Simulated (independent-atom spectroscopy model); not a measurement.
**Ion backscattering of YAgSn**

Material: YAgSn, density 7.331 g/cm³ (from a DFT-relaxed cell). Calculated for a thin film: kinematic factor at the mean atomic weight, Rutherford cross section in the laboratory frame with L'Ecuyer screening, area = atoms × cross section. Energy loss, isotope splitting and nuclear resonances are left out, resolution is ideal, and atoms about as light as the ion give no peak.

Conditions: 2 MeV ⁴He ions, scattering angle 120°.

| energy (keV) | assignment | relative intensity | kinematic factor | cross section (b/sr) |
| --- | --- | --- | --- | --- |
| 1747 | Y | 60.9 | 0.8736 | 3.47 |
| 1789 | Ag | 88.4 | 0.8946 | 5.04 |
| 1808 | Sn | 100.0 | 0.9038 | 5.70 |

Q: How do the shares of the listed intensity compare with the atomic fractions?

A: Sn: 40.1 % of the intensity, 33.3 % of the atoms; Ag: 35.5 % of the intensity, 33.3 % of the atoms; Y: 24.4 % of the intensity, 33.3 % of the atoms. The Rutherford cross section grows roughly as Z².
